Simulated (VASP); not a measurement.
# Mn (P6_3/mmc) in VASP: a series of runs

One crystal, Mn, is run at these levels: PBE; tasks: single point.

Program: VASP 6.6.1. These are calculated values, not measurements. Logs are shortened: lines on timing, memory, paths and dates and some standing lists are left out, and cuts for length are marked.

**1. The structure**

The structure is hexagonal, space group P6_3/mmc (No. 194). The conventional cell has a = 2.484 Å, b = 2.484 Å, c = 4.026 Å, α = 90.00°, β = 90.00°, γ = 120.00°. Around Mn (site symmetry -6m2) lie 12 Mn at 2.47 to 2.48 Å.

This isn't the form of Mn at room conditions, which is a 58-atom cubic cell.

**2. Single point, PBE**

Input file INCAR:

```
SYSTEM = Mn
  PREC = Accurate
  ENCUT = 520
  EDIFF = 1E-6
  ISMEAR = 0
  SIGMA = 0.15
  LREAL = .False.
  LASPH = .True.
  NELM = 100
  ALGO = Fast
  ISIF = 2
  LWAVE = .False.
  LCHARG = .False.
  GGA = PE
  NBANDS = 20
```

Input file KPOINTS:

```
regular mesh
0
Gamma
  21 21 12
  0 0 0
```

Input file POSCAR:

```
Mn
1.0
    2.4836457705      0.0000000000      0.0000000000
   -1.2418228852      2.1509003313      0.0000000000
    0.0000000000      0.0000000000      4.0261950000
Mn
2
Direct
    0.6666666667      0.3333333333      0.7500000000
    0.3333333333      0.6666666667      0.2500000000
```

Potentials or basis: VASP PAW PBE potentials, release 64 (Mn_pv).

Launch:

```
cat potpaw_PBE.64/Mn_pv/POTCAR > POTCAR
mpirun -np 1 vasp_std > vasp.out
```

OUTCAR:

```text
SYSTEM = Mn
   PREC = Accurate
   ENCUT = 520
   EDIFF = 1E-6
   ISMEAR = 0
   LREAL = .False.
   LASPH = .True.
   NELM = 100
   ISIF = 2
   GGA = PE

 ion  position               nearest neighbor table
   1  0.667  0.333  0.750-   2 2.47   2 2.47   2 2.47   2 2.47   2 2.47   2 2.47
   2  0.333  0.667  0.250-   1 2.47   1 2.47   1 2.47   1 2.47   1 2.47   1 2.47

  LATTYP: Found a hexagonal cell.
 ALAT       =     2.4836457705
 C/A-ratio  =     1.6210826229

  Lattice vectors:

 A1 = (   2.4836457705,   0.0000000000,   0.0000000000)
 A2 = (  -1.2418228852,   2.1509003313,   0.0000000000)
 A3 = (   0.0000000000,   0.0000000000,   4.0261950000)

Analysis of symmetry for initial positions (statically):
=====================================================================
 Subroutine PRICEL returns:
 Original cell was already a primitive cell.

 Routine SETGRP: Setting up the symmetry group for a
 hexagonal supercell.

 Subroutine GETGRP returns: Found 24 space group operations
 (whereof 12 operations were pure point group operations)
 out of a pool of 24 trial point group operations.

The static configuration has the point symmetry D_3d.
 The point group associated with its full space group is D_6h.

Analysis of symmetry for dynamics (positions and initial velocities):
=====================================================================
 Subroutine PRICEL returns:
 Original cell was already a primitive cell.

 Routine SETGRP: Setting up the symmetry group for a
 hexagonal supercell.

 Subroutine GETGRP returns: Found 24 space group operations
 (whereof 12 operations were pure point group operations)
 out of a pool of 24 trial point group operations.

The dynamic configuration has the point symmetry D_3d.
 The point group associated with its full space group is D_6h.

 Subroutine INISYM returns: Found 24 space group operations
 (whereof 12 operations are pure point group operations),
 and found     1 'primitive' translations

----------------------------------------------------------------------------------------

                                     Primitive cell

  volume of cell :      21.5082

  direct lattice vectors                    reciprocal lattice vectors
     2.483645770  0.000000000  0.000000000     0.402633907  0.232460795  0.000000000
    -1.241822885  2.150900331  0.000000000     0.000000000  0.464921589  0.000000000
     0.000000000  0.000000000  4.026195000     0.000000000  0.000000000  0.248373464

  length of vectors
     2.483645770  2.483645771  4.026195000     0.464921589  0.464921589  0.248373464

  position of ions in fractional coordinates (direct lattice)
     0.666666667  0.333333333  0.750000000
     0.333333333  0.666666667  0.250000000

  ion indices of the primitive-cell ions
   primitive index   ion index
                 1           1
                 2           2

----------------------------------------------------------------------------------------

 KPOINTS: regular mesh

Automatic generation of k-mesh.
 Grid dimensions read from file:
 generate k-points for:   21   21   12

 Generating k-lattice:

  Cartesian coordinates                     Fractional coordinates (reciprocal lattice)
     0.019173043  0.011069562  0.000000000     0.047619048  0.000000000  0.000000000
     0.000000000  0.022139123  0.000000000     0.000000000  0.047619048  0.000000000
     0.000000000  0.000000000  0.020697789     0.000000000  0.000000000  0.083333333

  Length of vectors
     0.022139123  0.022139123  0.020697789

  Shift w.r.t. Gamma in fractional coordinates (k-lattice)
     0.000000000  0.000000000  0.000000000

 Subroutine IBZKPT returns following result:
 ===========================================

 Found    336 irreducible k-points:

 Following reciprocal coordinates:
            Coordinates               Weight
  0.000000  0.000000  0.000000      1.000000
  0.047619 -0.000000  0.000000      6.000000
  0.095238  0.000000  0.000000      6.000000
  0.142857  0.000000  0.000000      6.000000
  0.190476  0.000000  0.000000      6.000000
  0.238095  0.000000  0.000000      6.000000
[... 16 lines left out ...]
  0.142857  0.095238  0.000000     12.000000
  0.190476  0.095238  0.000000     12.000000
 [... further k-points ...]
   k-points           NKPTS =    336   k-points in BZ     NKDIM =    336   number of bands    NBANDS=     20
   number of dos      NEDOS =    301   number of ions     NIONS =      2
   total plane-waves  NPLWV =   9720
   dimension x,y,z NGX =    18 NGY =   18 NGZ =   30
   dimension x,y,z NGXF=    36 NGYF=   36 NGZF=   60
   ions per type =               2
   NGX,Y,Z   is equivalent  to a cutoff of  12.05, 12.05, 12.39 a.u.
   NGXF,Y,Z  is equivalent  to a cutoff of  24.10, 24.10, 24.77 a.u.
 SYSTEM =  Mn
   PREC   = accura    normal or accurate (medium, high low for compatibility)
   ISTART =      0    job   : 0-new  1-cont  2-samecut
   ICHARG =      2    charge: 1-file 2-atom 10-const
   ISPIN  =      1    spin polarized calculation?
   LNONCOLLINEAR =      F non collinear calculations
   LSORBIT =      F    spin-orbit coupling
   LASPH  =      T    aspherical Exc in radial PAW
   ENCUT  =  520.0 eV  38.22 Ry    6.18 a.u.   4.62  4.62  7.49*2*pi/ulx,y,z
   NELM   =    100;   NELMIN=  2; NELMDL= -5     # of ELM steps
   EDIFF  = 0.1E-05   stopping-criterion for ELM
   LREAL  =      F    real-space projection
   EDIFFG = 0.1E-04   stopping-criterion for IOM
   NSW    =      0    number of steps for IOM
   IBRION =     -1    ionic relax: 0-MD 1-quasi-New 2-CG
   NFREE  =      0    steps in history (QN), initial steepest desc. (CG)
   ISIF   =      2    stress and relaxation
   ISYM   =      2    0-nonsym 1-usesym 2-fastsym
   POTIM  = 0.5000    time-step for ionic-motion
   TEBEG  =    0.0;   TEEND  =   0.0 temperature during run
   PSTRESS=    0.0 pullay stress
   NELECT =      26.0000    total number of electrons
   NUPDOWN=      -1.0000    fix difference up-down
   EMIN   =  10.00;   EMAX   =-10.00  energy-range for DOS
   EFERMI =   0.00;   METHOD = LEGACY
   ISMEAR =     0;   SIGMA  =   0.15  broadening in eV -4-tet -1-fermi 0-gaus
   EFERMI_NEDOS =   21; number of points for ismear=-14 and -15
   IALGO  =     68    algorithm
   IMIX   =      4    mixing-type and parameters
     AMIX     =   0.40;   BMIX     =  1.00
     AMIX_MAG =   1.60;   BMIX_MAG =  1.00
  volume/ion in A,a.u.               =      10.75        72.57
  Fermi-wavevector in a.u.,A,eV,Ry     =   1.743938  3.295565 41.379665  3.041320
  Thomas-Fermi vector in A             =   2.815914
   LORBIT       =      0    0 simple, 1 ext, 2 COOP (PROOUT), +10 PAW based schemes
   GGA     = PE    functional components
   LHFCALC =     F    Hartree Fock is set to
   AEXX    =    0.0000 exact exchange contribution
   IVDW    =     0    specifies the selected vdW correction
   LEPSILON=     F    determine dielectric tensor
   LRPA    =     F    only Hartree local field effects (RPA)
 non-spin polarized calculation
 RMM-DIIS sequential band-by-band and
 Gauss-broadening in eV      SIGMA  =   0.15
  energy-cutoff  :      520.00
  volume of cell :       21.51
 maximum number of plane-waves:       592
   NGX =  9   NGY =  9   NGZ = 15

 number of electron      26.0000029 magnetization

 Free energy of the ion-electron system (eV)
  ---------------------------------------------------
  ext. energy  EPLUGINS =         0.00000000
  ---------------------------------------------------
  free energy    TOTEN  =       -17.90338682 eV

  energy without entropy =      -17.87178677  energy(sigma->0) =      -17.88758680

 E-fermi :  10.3563     XC(G=0): -14.0146

 val. band max:       10.3537771298   @ k =   0.1429   0.0952   0.2500
 cond. band min:      10.3578884726   @ k =   0.2857   0.1905   0.5000
 fundamental gap:      0.0041113428
 Fermi energy:        10.3562637753

 k-point     1 :       0.0000    0.0000    0.0000
  band No.  band energies     occupation
      1     -37.9105      2.00000
      2     -37.2511      2.00000
      3     -37.2510      2.00000
      4     -37.1477      2.00000
      5     -37.1477      2.00000
      6     -37.1408      2.00000
[... 12 lines left out ...]
     19      19.6108      0.00000
     20      31.1172      0.00000

 k-point     2 :       0.0476   -0.0000    0.0000
  band No.  band energies     occupation
      1     -37.9048      2.00000
      2     -37.2636      2.00000
      3     -37.2551      2.00000
      4     -37.1608      2.00000
      5     -37.1496      2.00000
      6     -37.1430      2.00000
[... 12 lines left out ...]
     19      19.6107      0.00000
     20      30.9818      0.00000

 k-point     3 :       0.0952    0.0000    0.0000
  band No.  band energies     occupation
      1     -37.8881      2.00000
      2     -37.3001      2.00000
      3     -37.2667      2.00000
      4     -37.1986      2.00000
      5     -37.1551      2.00000
      6     -37.1493      2.00000
[... 12 lines left out ...]
     19      19.6122      0.00000
     20      30.3756      0.00000

 k-point     4 :       0.1429    0.0000    0.0000
  band No.  band energies     occupation
      1     -37.8612      2.00000
      2     -37.3576      2.00000
      3     -37.2846      2.00000
      4     -37.2571      2.00000
      5     -37.1641      2.00000
      6     -37.1599      2.00000
[... 12 lines left out ...]
     19      19.6205      0.00000
     20      29.0145      0.00000

 k-point     5 :       0.1905    0.0000    0.0000
  band No.  band energies     occupation
      1     -37.8253      2.00000
      2     -37.4312      2.00000
      3     -37.3304      2.00000
      4     -37.3069      2.00000
      5     -37.1759      2.00000
      6     -37.1750      2.00000
[... 12 lines left out ...]
     19      19.6410      0.00000
     20      27.2405      0.00000
[... 353 lines left out ...]
      6     -37.2513      2.00000
[... 12 lines left out ...]
     19      21.9254      0.00000
     20      22.5854      0.00000

 k-point    22 :       0.0952    0.0952    0.0000
  band No.  band energies     occupation
      1     -37.8455      2.00000
      2     -37.3792      2.00000
      3     -37.3292      2.00000
      4     -37.2585      2.00000
      5     -37.1770      2.00000
      6     -37.1664      2.00000
[... 12 lines left out ...]
     19      19.6335      0.00000
     20      28.7593      0.00000

 k-point    23 :       0.1429    0.0952    0.0000
  band No.  band energies     occupation
      1     -37.8104      2.00000
      2     -37.4417      2.00000
      3     -37.3900      2.00000
      4     -37.2907      2.00000
      5     -37.1941      2.00000
      6     -37.1815      2.00000
[... 12 lines left out ...]
     19      19.6709      0.00000
     20      27.2609      0.00000

 k-point    24 :       0.1905    0.0952    0.0000
  band No.  band energies     occupation
      1     -37.7684      2.00000
      2     -37.5170      2.00000
      3     -37.4551      2.00000
      4     -37.3256      2.00000
      5     -37.2121      2.00000
      6     -37.2012      2.00000
[... 12 lines left out ...]
     19      19.7322      0.00000
     20      25.4646      0.00000

 [... further k-points ...]

------------------------ aborting loop because EDIFF is reached ----------------------------------------

  FORCE on cell =-STRESS in cart. coord.  units (eV):
  Direction    XX          YY          ZZ          XY          YZ          ZX
  --------------------------------------------------------------------------------------
  -------------------------------------------------------------------------------------
  Total       -0.1375742     -0.1375742     -0.2568104     -0.0000000     -0.0000000      0.0000000
  in kB      -10.2480847    -10.2480847    -19.1301520     -0.0000000     -0.0000000      0.0000000
  external PRESSURE =     -13.2087738 kB  Pullay stress =       0.0000000 kB

 VOLUME and BASIS-vectors are now :
 -----------------------------------------------------------------------------
  energy-cutoff  :      520.00
  volume of cell :       21.51
      direct lattice vectors                 reciprocal lattice vectors
     2.483645770  0.000000000  0.000000000     0.402633907  0.232460795  0.000000000
    -1.241822885  2.150900331  0.000000000     0.000000000  0.464921589  0.000000000
     0.000000000  0.000000000  4.026195000     0.000000000  0.000000000  0.248373464

 POSITION                                       TOTAL-FORCE (eV/Angst)
 -----------------------------------------------------------------------------------
      1.24182      0.71697      3.01965        -0.000000     -0.000000      0.000000
     -0.00000      1.43393      1.00655         0.000000      0.000000      0.000000
 -----------------------------------------------------------------------------------
    total drift:                               -0.000000      0.000000     -0.000000

  FREE ENERGIE OF THE ION-ELECTRON SYSTEM (eV)
  ---------------------------------------------------
  free  energy   TOTEN  =       -17.9033868199 eV

  energy  without entropy=      -17.8717867716  energy(sigma->0) =      -17.88758680
```

It took 2.6 min on 1 thread of AMD EPYC 7R43 (Zen 3), shared host; peak memory 0.18 GiB.

Results:

- Free energy: -17.9034 eV
- Pressure: -1.3 GPa
- Band gap on the k mesh: none (metal or under the smearing width)

Levels at points of the mesh, in eV from the Fermi level:
```tsv
k point	band 10	band 11	band 12	band 13	band 14	band 15	band 16	band 17
(0.00, 0.00, 0.00)	-0.94	-0.94	-0.47	-0.47	0.06	0.06	0.72	1.60
(0.00, 0.00, 0.50)	-1.54	-1.02	-1.02	-1.02	-1.02	1.18	1.18	1.18
```

Caveat: the run has no spin polarisation. Spin polarisation is off, so any magnetic state and its effect on volume and gap are missing.

**3. Single point, PBE**

Input file INCAR:

```
ALGO     = Fast           # electronic algorithm
EDIFF    = 1E-6           # SCF threshold, eV
ENCUT    = 520            # plane-wave cutoff, eV
GGA      = PE             # functional
ISIF     = 2              # what is computed and relaxed
ISMEAR   = 0              # smearing method
LASPH    = T              # aspherical terms in the spheres
LCHARG   = F              # write CHGCAR
LREAL    = F              # projectors in reciprocal space
LWAVE    = F              # write WAVECAR
NBANDS   = 20             # bands
NELM     = 100            # most SCF steps
PREC     = Accurate       # precision mode
SIGMA    = 0.15           # smearing width, eV
```

Input file KPOINTS:

```
k-points
0
Gamma
  24 24 14
```

POSCAR is that of step 2.

Potentials or basis: VASP PAW PBE potentials, release 64 (Mn_pv).

Launch:

```
cat potpaw_PBE.64/Mn_pv/POTCAR > POTCAR
mpirun -np 1 vasp_std > vasp.out
```

Run time: 3.7 min. Hardware: 1 thread of AMD EPYC 7R43 (Zen 3), shared host; peak memory 0.23 GiB.

It converged, with:

* Free energy: -17.9034 eV
* Pressure: -1.3 GPa
* Band gap on the k mesh: none (metal or under the smearing width)

Stress tensor (GPa, compression positive):
```
-1.03  0.00  0.00
 0.00 -1.03  0.00
 0.00  0.00 -1.88
```

Levels at points of the mesh, in eV from the Fermi level:
```csv
k point,band 10,band 11,band 12,band 13,band 14,band 15,band 16,band 17
"(0.00, 0.00, 0.00)",-0.94,-0.94,-0.47,-0.47,0.06,0.06,0.72,1.61
"(0.50, 0.00, 0.00)",-1.33,-1.14,-0.93,-0.42,1.82,1.95,2.03,3.58
"(0.00, 0.00, 0.50)",-1.53,-1.02,-1.02,-1.02,-1.02,1.18,1.18,1.18
"(0.50, 0.00, 0.50)",-2.63,0.19,0.19,0.86,0.86,1.95,1.95,3.18
```

Caveat: the run has no spin polarisation.
